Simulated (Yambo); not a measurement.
# TiSi (Amm2) in Yambo: further runs, part 3 of 3

Yambo 5.3.0. The steps go on from the part before.

**5. G0W0 quasiparticle levels, PBEsol (cell squeezed)**

The input, g0w00.in:

```
gw0
dyson
el_el_corr
rim_cut
HF_and_locXC
ppa
em1d
RandQpts= 1000000
RandGvec= 50 RL
EXXRLvcs= 84 Ry
VXCRLvcs= 84 Ry
Chimod= "HARTREE"
% BndsRnXp
 1 | 68 |
%
NGsBlkXp= 12 Ry
% LongDrXp
 1 | 1 | 1 |
%
PPAPntXp= 27.21138 eV
% GbndRnge
 1 | 68 |
%
GTermKind= "BG"
DysSolver= "n"
ExtendOut
% QPkrange
 1 | 1 | 6 | 12 |
 19 | 19 | 6 | 12 |
 21 | 21 | 6 | 12 |
%
```

The input, scf.in:

```
&CONTROL
  calculation = 'scf'
  prefix = 'pwscf'
  outdir = './tmp'
  pseudo_dir = './pseudo'
/
&SYSTEM
  ibrav = 0
  nat = 2
  ntyp = 2
  ecutwfc = 84
  nbnd = 14
  occupations = 'smearing'
  smearing = 'fd'
  degauss = 0.00367493
  force_symmorphic = .true.
/
&ELECTRONS
  conv_thr = 4d-10
  electron_maxstep = 120
  mixing_beta = 0.5
/
ATOMIC_SPECIES
Ti    47.8670 Ti.upf
Si    28.0850 Si.upf
CELL_PARAMETERS angstrom
   3.6948153488    0.0000000000    0.0000000000
   0.0000000000    1.7571733146    2.0808353145
   0.0000000000   -1.7571733146    2.0808353145
ATOMIC_POSITIONS crystal
Ti     0.0000000000    0.0448360000    0.0448360000
Si     0.5000000000    0.5566640000    0.5566640000
K_POINTS automatic
8 10 10 0 0 0
```

The input, nscf.in:

```
&CONTROL
  calculation = 'nscf'
  prefix = 'pwscf'
  outdir = './tmp'
  pseudo_dir = './pseudo'
/
&SYSTEM
  ibrav = 0
  nat = 2
  ntyp = 2
  ecutwfc = 84
  nbnd = 68
  occupations = 'smearing'
  smearing = 'fd'
  degauss = 0.00367493
  force_symmorphic = .true.
/
&ELECTRONS
  conv_thr = 1d-08
  diago_full_acc = .true.
  diago_thr_init = 1d-06
/
ATOMIC_SPECIES
Ti    47.8670 Ti.upf
Si    28.0850 Si.upf
CELL_PARAMETERS angstrom
   3.6948153488    0.0000000000    0.0000000000
   0.0000000000    1.7571733146    2.0808353145
   0.0000000000   -1.7571733146    2.0808353145
ATOMIC_POSITIONS crystal
Ti     0.0000000000    0.0448360000    0.0448360000
Si     0.5000000000    0.5566640000    0.5566640000
K_POINTS automatic
4 4 4 0 0 0
```

Potentials or basis: PseudoDojo 0.4.1 SR PBEsol standard.

Started as:

```sh
OMP_NUM_THREADS=1 pw.x -in scf.in > scf.out
OMP_NUM_THREADS=1 pw.x -in nscf.in > nscf.out
cd tmp/pwscf.save; p2y; mv SAVE ../..; cd ../..
OMP_NUM_THREADS=1 yambo
OMP_NUM_THREADS=1 yambo -F g0w00.in -J g0w00 -C g0w00_out
```

Yambo's report:

```text
[... sections 02.01 to 02.04 as in the set-up run ...]

  [02.05] Energies & Occupations
  ==============================

  [X] === General ===
  [X] Electronic Temperature                        :  0.258606E-1   300.100    [eV K]
  [X] Bosonic    Temperature                        :  0.258606E-1   300.100    [eV K]
  [X] Finite Temperature mode                       : yes
  [X] El. density                                   :  0.59217E+24 [cm-3]
  [X] Fermi Level                                   :  14.56426 [eV]

  [X] === Gaps and Widths ===
  [X] Conduction Band Min                           :  14.56426 [eV]
  [X] Valence Band Max                              :  14.56426 [eV]
  [X] Filled Bands                                  :   7
  [X] Metallic Bands                                :   8  10
  [X] Empty Bands                                   :   11   68

  [X] === Metallic Characters ===
  [X] N of el / N of met el                         :  16.00000   2.05074
  [X] Average metallic occ.                         :  0.170895

  [WARNING] [X] Metallic system

 [03] Transferred momenta grid and indexing
 ==========================================

 IBZ Q-points                                      :  21
 BZ  Q-points                                      :   64

 K/Q-points units:
 rlu = crystal or reduced units; cc = cartesian coordinates; iku = interal k-units

 Q [ 1]         [rlu]:  0.000000  0.000000  0.000000
 Q [ 2]         [rlu]:   0.0000     -0.14110E-16  0.25000
 Q [ 3]         [rlu]:   0.0000      0.28221E-16 -0.50000
 Q [ 4]         [rlu]:  0.000000  0.250000  0.250000
 Q [ 5]         [rlu]:  0.000000  0.250000  0.500000
 Q [ 6]         [rlu]:  0.000000  0.250000 -0.250000
 Q [ 7]         [rlu]:  0.000000 -0.500000 -0.500000
 Q [ 8]         [rlu]:  0.250000  0.000000  0.000000
 Q [ 9]         [rlu]:  0.25000     -0.14110E-16  0.25000
 Q [10]         [rlu]:  0.25000      0.28221E-16 -0.50000
 Q [11]         [rlu]:  0.250000  0.250000  0.250000
 Q [12]         [rlu]:  0.250000  0.250000  0.500000
 Q [13]         [rlu]:  0.250000  0.250000 -0.250000
 Q [14]         [rlu]:  0.250000 -0.500000 -0.500000
 Q [15]         [rlu]: -0.500000  0.000000  0.000000
 Q [16]         [rlu]: -0.50000     -0.14110E-16  0.25000
 Q [17]         [rlu]: -0.50000      0.28221E-16 -0.50000
 Q [18]         [rlu]: -0.500000  0.250000  0.250000
 Q [19]         [rlu]:  0.500000  0.250000  0.500000
 Q [20]         [rlu]: -0.500000  0.250000 -0.250000
 Q [21]         [rlu]: -0.500000 -0.500000 -0.500000

 [04] Coloumb potential Random Integration (RIM)
 ===============================================

  [04.01] RIM initialization
  ==========================

  * Diagonal components only detected *

  8 x (sBL volume)        :  0.170051 [a.u.]
  sBZ random points       :  1000000
  Points outside the sBZ  :   7997002
  RL volume               :  1.360404 [a.u.]
  Integrated volume       :  1.360914 [a.u.]

  [04.02] RIM integrals
  =====================

  Gamma point sphere radius             :  0.100495 [a.u.]
[... 202 lines left out ...]
  [08.01] G0W0 (W PPA)
  ====================

  [  GW  ] Bands range     :    1   68
  [GW/PPA] G damping       :  0.100000 [eV]

  QP @ state[ 1 ] K range:  1  1
  QP @ state[ 1 ] b range:   6  12
  QP @ state[ 2 ] K range:  19  19
  QP @ state[ 2 ] b range:   6  12
  QP @ state[ 3 ] K range:  21  21
  QP @ state[ 3 ] b range:   6  12
[... 71 lines left out ...]
   :: Time ordering fails/rest    :  0.499480
   :: Mean rel dev of PP cond     :  0.383539
   Current Q-pt index             :  19
   :: PP condition fails/total    :  0.383661
   :: Time ordering fails/rest    :  0.500425
   :: Mean rel dev of PP cond     :  0.383759
   Current Q-pt index             :  20
   :: PP condition fails/total    :  0.388322
   :: Time ordering fails/rest    :  0.499762
   :: Mean rel dev of PP cond     :  0.388441
   Current Q-pt index             :  21
   :: PP condition fails/total    :  0.373988
   :: Time ordering fails/rest    :  0.498650
   :: Mean rel dev of PP cond     :  0.374085

  [08.02] QP properties and I/O
  =============================

  Legend (energies in eV)
  - B  : Band       - Eo  : bare energy
  - E  : QP energy  - Z   : Renormalization factor
  - So : Sc(Eo)     - S   : Sc(E)
  - dSp: Sc derivative precision

  - lXC: Local XC (Perdew, Burke & Ernzerhof SOL(X)+Perdew, Burke & Ernzerhof SOL(C))
  -nlXC: non-Local XC (Hartree-Fock)

  QP [eV] @ K [1] (iku):  0.000000  0.000000  0.000000
   B=6 Eo= -2.65 E= -2.51 E-Eo=  0.13 Re(Z)=0.76 Im(Z)=-0.369974E-2 nlXC= -15.5463 lXC= -14.6428 So=  1.07873
   B=7 Eo= -1.58 E= -1.98 E-Eo= -0.40 Re(Z)=0.77 Im(Z)=-0.138953E-2 nlXC= -13.9749 lXC= -12.1075 So=  1.35450
   B=8 Eo= -1.24 E= -0.95 E-Eo=  0.29 Re(Z)=0.74 Im(Z)=-0.166143E-2 nlXC= -17.8279 lXC= -17.3298 So= 0.891860
   B=9 Eo=  1.76 E=  2.20 E-Eo=  0.44 Re(Z)=0.73 Im(Z)=-0.179764E-2 nlXC= -13.0895 lXC= -19.8992 So= -6.20989
   B=10 Eo=  2.57 E=  2.99 E-Eo=  0.42 Re(Z)=0.72 Im(Z)=-0.415124E-2 nlXC= -12.1760 lXC= -20.5504 So= -7.79060
   B=11 Eo=  3.08 E=  3.48 E-Eo=  0.40 Re(Z)=0.71 Im(Z)=-0.322853E-2 nlXC= -12.2796 lXC= -20.9644 So= -8.12340
   B=12 Eo=  5.62 E=  5.22 E-Eo= -0.39 Re(Z)=0.77 Im(Z)= 0.671070E-2 nlXC= -6.61860 lXC= -11.7613 So= -5.65614

  QP [eV] @ K [19] (iku): -0.500000  0.444073 -0.125000
   B=6 Eo= -4.63 E= -4.87 E-Eo= -0.24 Re(Z)=0.75 Im(Z)=-0.620434E-2 nlXC= -15.0227 lXC= -12.2269 So=  2.47421
   B=7 Eo= -3.46 E= -3.61 E-Eo= -0.15 Re(Z)=0.76 Im(Z)=-0.701671E-3 nlXC= -15.3202 lXC= -13.4134 So=  1.71039
   B=8 Eo= -0.02 E=  0.05 E-Eo=  0.07 Re(Z)=0.76 Im(Z)=-0.150356E-2 nlXC= -13.4438 lXC= -15.3404 So= -1.80156
   B=9 Eo=  0.51 E=  0.46 E-Eo= -0.05 Re(Z)=0.76 Im(Z)=-0.143252E-2 nlXC= -10.1953 lXC= -14.3015 So= -4.17031
   B=10 Eo=  1.96 E=  2.36 E-Eo=  0.40 Re(Z)=0.73 Im(Z)=-0.192931E-2 nlXC= -12.5963 lXC= -19.5374 So= -6.39303
   B=11 Eo=  2.99 E=  3.19 E-Eo=  0.20 Re(Z)=0.74 Im(Z)=-0.286479E-2 nlXC= -11.0241 lXC= -17.4377 So= -6.14487
   B=12 Eo=  3.06 E=  3.18 E-Eo=  0.11 Re(Z)=0.74 Im(Z)=-0.803560E-2 nlXC= -10.5195 lXC= -17.0455 So= -6.37104

  QP [eV] @ K [21] (iku): -0.500000  0.000000 -0.500000
   B=6 Eo= -4.18 E= -4.20 E-Eo= -0.02 Re(Z)=0.74 Im(Z)=-0.791761E-2 nlXC= -15.6504 lXC= -13.8040 So=  1.82170
   B=7 Eo= -3.56 E= -3.64 E-Eo= -0.08 Re(Z)=0.75 Im(Z)=-0.107584E-2 nlXC= -15.7243 lXC= -13.6518 So=  1.96127
   B=8 Eo= -2.91 E= -3.29 E-Eo= -0.39 Re(Z)=0.77 Im(Z)=-0.151948E-2 nlXC= -13.0572 lXC= -11.6383 So= 0.916557
   B=9 Eo=  2.34 E=  2.74 E-Eo=  0.40 Re(Z)=0.72 Im(Z)=-0.127025E-3 nlXC= -12.6737 lXC= -19.9282 So= -6.70475
   B=10 Eo=  2.67 E=  2.44 E-Eo= -0.23 Re(Z)=0.77 Im(Z)=-0.457382E-2 nlXC= -8.29087 lXC= -12.5739 So= -4.57358
   B=11 Eo=  2.75 E=  2.61 E-Eo= -0.14 Re(Z)=0.79 Im(Z)=  0.01153 nlXC= -6.99460 lXC=-11.32851 So= -4.51472
   B=12 Eo=  4.49 E=  4.67 E-Eo=  0.18 Re(Z)=0.69 Im(Z)=-0.114307E-1 nlXC= -10.8919 lXC= -19.1661 So= -8.00703

  [WR./g0w00//ndb.QP]-------------------------------------------------------------
   Lattice constants                                :  6.982189  3.932209  3.932209
   Coulomb cutoff potential                         : none
   Electronic Temperature                           :  300.1000 [K]
   Bosonic    Temperature                           :  300.1000 [K]
   Green`s function   energies                      : Perdew, Burke & Ernzerhof SOL(X)+Perdew, Burke & Ernzerhof SOL(C)
   wavefunctions                                    : Perdew, Burke & Ernzerhof SOL(X)+Perdew, Burke & Ernzerhof SOL(C)
   PPA    diel. fun.  energies                      : Perdew, Burke & Ernzerhof SOL(X)+Perdew, Burke & Ernzerhof SOL(C)
   wavefunctions                                    : Perdew, Burke & Ernzerhof SOL(X)+Perdew, Burke & Ernzerhof SOL(C)
   QP tot states                                    :  21
   GW solver                                        : Newton
   GW approximation                                 : PPA
   PPA imaginary Energy                             :  27.21138 ev
   RIM G`s                                          :   53
   RIM random pts                                   :  1000000
   dS/dw steps                                      :  2
   dS/dw step                                       :  0.100000 ev
   X G`s                                            :  131 used
   X G`s                                            :  131 disk
   X bands                                          :    1   68
   X poles                                          :  100.0000 o/o
   X e/h E range                                    : -1.000000 -1.000000 ev
   X Hxc Kernel                                     : HARTREE
   X BZ energy Double Grid                          : no
   X Optical Averaged directions                    : none
   Sc/G bands                                       :    1   68
   Sc/G damping                                     :  0.100000 ev
   Sc bands terminator                              : yes
   Sc terminator kind                               : BG
   Sc Terminator pole                               :  40.81708
   Sx RL components                                 :  2383

   QP @ state[ 1 ] K range                          :  1  1
   QP @ state[ 1 ] b range                          :   6  12
   QP @ state[ 2 ] K range                          :  19  19
   QP @ state[ 2 ] b range                          :   6  12
   QP @ state[ 3 ] K range                          :  21  21
   QP @ state[ 3 ] b range                          :   6  12
   GF energies kind                                 : Perdew, Burke & Ernzerhof SOL(X)+Perdew, Burke & Ernzerhof SOL(C)
   GF WF`s kind                                     : Perdew, Burke & Ernzerhof SOL(X)+Perdew, Burke & Ernzerhof SOL(C)
   Xs energies kind                                 : Perdew, Burke & Ernzerhof SOL(X)+Perdew, Burke & Ernzerhof SOL(C)
   Xs WF`s kind                                     : Perdew, Burke & Ernzerhof SOL(X)+Perdew, Burke & Ernzerhof SOL(C)
```

It took 4.7 min on 1 thread of AMD EPYC 7R13 (Zen 3), shared host; peak memory 0.4 GiB.

What came out:

| Property | Result |
| --- | --- |
| Band gap on the k mesh, mean-field level | none (metal or under the smearing width) |

Quasiparticle terms (eV):
| k point | band | Kohn-Sham level | Vxc | Σx | Σc | Z | result |
| --- | --- | --- | --- | --- | --- | --- | --- |
| (0.000, 0.000, 0.000) | 6 | -2.65 | -14.64 | -15.55 | 1.08 | 0.76 | -2.51 |
| (0.000, 0.000, 0.000) | 7 | -1.58 | -12.11 | -13.97 | 1.35 | 0.77 | -1.98 |
| (0.000, 0.000, 0.000) | 8 | -1.24 | -17.33 | -17.83 | 0.89 | 0.74 | -0.95 |
| (0.000, 0.000, 0.000) | 9 | 1.76 | -19.90 | -13.09 | -6.21 | 0.73 | 2.20 |
| (0.000, 0.000, 0.000) | 10 | 2.57 | -20.55 | -12.18 | -7.79 | 0.72 | 2.99 |
| (0.000, 0.000, 0.000) | 11 | 3.08 | -20.96 | -12.28 | -8.12 | 0.71 | 3.48 |
| (0.000, 0.000, 0.000) | 12 | 5.62 | -11.76 | -6.62 | -5.66 | 0.77 | 5.22 |
| (-0.500, 0.250, -0.500) | 6 | -4.63 | -12.23 | -15.02 | 2.47 | 0.75 | -4.87 |
| (-0.500, 0.250, -0.500) | 7 | -3.46 | -13.41 | -15.32 | 1.71 | 0.76 | -3.61 |
| (-0.500, 0.250, -0.500) | 8 | -0.02 | -15.34 | -13.44 | -1.80 | 0.76 | 0.05 |
| (-0.500, 0.250, -0.500) | 9 | 0.51 | -14.30 | -10.20 | -4.17 | 0.76 | 0.46 |
| (-0.500, 0.250, -0.500) | 10 | 1.96 | -19.54 | -12.60 | -6.39 | 0.73 | 2.36 |
| (-0.500, 0.250, -0.500) | 11 | 2.99 | -17.44 | -11.02 | -6.14 | 0.74 | 3.19 |
| (-0.500, 0.250, -0.500) | 12 | 3.06 | -17.05 | -10.52 | -6.37 | 0.74 | 3.18 |
| (-0.500, -0.500, -0.500) | 6 | -4.18 | -13.80 | -15.65 | 1.82 | 0.74 | -4.20 |
| (-0.500, -0.500, -0.500) | 7 | -3.56 | -13.65 | -15.72 | 1.96 | 0.75 | -3.64 |
| (-0.500, -0.500, -0.500) | 8 | -2.91 | -11.64 | -13.06 | 0.92 | 0.77 | -3.29 |
| (-0.500, -0.500, -0.500) | 9 | 2.34 | -19.93 | -12.67 | -6.70 | 0.72 | 2.74 |
| (-0.500, -0.500, -0.500) | 10 | 2.67 | -12.57 | -8.29 | -4.57 | 0.77 | 2.44 |
| (-0.500, -0.500, -0.500) | 11 | 2.75 | -11.33 | -6.99 | -4.51 | 0.79 | 2.61 |

Caveat: the k mesh is coarse (spacing up to 0.59 Å⁻¹), so the values aren't converged; the plasmon-pole model is rough for a metal; the screening block or the number of bands is too small for a converged GW gap; the ground state has no gap, which makes the many-body step unreliable; this version prints the column dSc/dw multiplied by 27.2; the terminator is approximate in this version, by hundredths of an eV.

**6. Overview**

| task | random integration of the Coulomb term | direction of the field or of q to 0 | states corrected | frequency dependence of W | terminator of the band sum in the self-energy | gap on the mesh (eV) |
| --- | --- | --- | --- | --- | --- | --- |
| G0W0 quasiparticle levels | yes | x + y + z | Γ and the k points of the band edges | plasmon pole | Bruneval-Gonze | none |
| optical spectrum | - | x | - | - | - | none |
| optical spectrum by the Bethe-Salpeter equation | yes | x | - | - | - | - |

Alike in all rows: level PBEsol; potentials or basis PseudoDojo 0.4.1 SR PBEsol standard; no spin polarisation; cell squeezed; k mesh 4 × 4 × 4; cutoff (eV) 1143; smearing fermi-dirac 0.05 eV; the mesh is coarse, so values aren't converged.

Caveats: all runs use coarse meshes; the ground state has no gap, which makes the many-body step unreliable; the intraband (Drude) term of the metal is left out (some runs); spectra need much finer meshes, so this one isn't converged (some runs); the plasmon-pole model is rough for a metal (some runs); the screening block or the number of bands is too small for a converged GW gap (some runs); this version prints the column dSc/dw multiplied by 27.2 (some runs); the terminator is approximate in this version, by hundredths of an eV (some runs).

Total energies depend on the potentials used, so only differences within one code and one set of settings carry meaning.
